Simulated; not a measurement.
Two structures of BaH2 were relaxed with r2SCAN in a plane-wave code, without spin polarisation or spin-orbit coupling; one or both may be hypothetical.

- Pnma: space group Pnma (No. 62), orthorhombic; a = 6.806 Å, b = 4.151 Å, c = 7.857 Å in the conventional setting, 18.50 Å³ an atom. Around Ba lie 9 H at 2.60–3.00 Å; around H lie 5 Ba at 2.80–3.00 Å; around H lie 4 Ba at 2.60–2.64 Å.
- P6_3/mmc: space group P6_3/mmc (No. 194), hexagonal; a = 4.437 Å, c = 6.003 Å in the conventional setting, 17.05 Å³ an atom. Ba has 11 H at 2.56–3.00 Å; H has 5 Ba at 2.56–3.00 Å and 6 H at 2.97 Å; H has 6 Ba at 2.97 Å and 8 H at 2.97–3.00 Å.

The second lies 20 meV an atom above the first.

**Which of the two does pressure favour?** The denser one, P6_3/mmc: its volume is smaller by 18.50 − 17.05 = 1.45 Å³ an atom (7.8 %), so its enthalpy H = E + PV rises more slowly.

**Estimate the pressure at which their enthalpies meet, taking both as rigid.** P ≈ ΔE/ΔV = 20 meV/1.45 Å³ = 13.8 meV/Å³, and 1 meV/Å³ is 0.16022 GPa: P ≈ 2.2 GPa. It is an estimate: the open phase usually compresses more, which shrinks ΔV and raises the pressure, and barriers, vibrations and other phases are left out.

**What does the energy difference amount to in temperature?** ΔE/k_B = 20/0.08617 = 232 K, or 0.8 times k_B T at 300 K (a scale, not a transition temperature); as a molar quantity, 1.9 kJ per mole of atoms.

Timing: 9 timed runs behind this (inputs of 6 to 12 atoms) took 5.5 to 65 s of wall time each (median 14 s), on 2 to 4 threads of AMD EPYC 7R13 (Zen 3) or Intel Xeon at 2.5 GHz (Skylake/Cascade Lake), plus one NVIDIA H100 GPU for 4 of the runs. The hosts were shared, so the times are rough. The program was a development build.
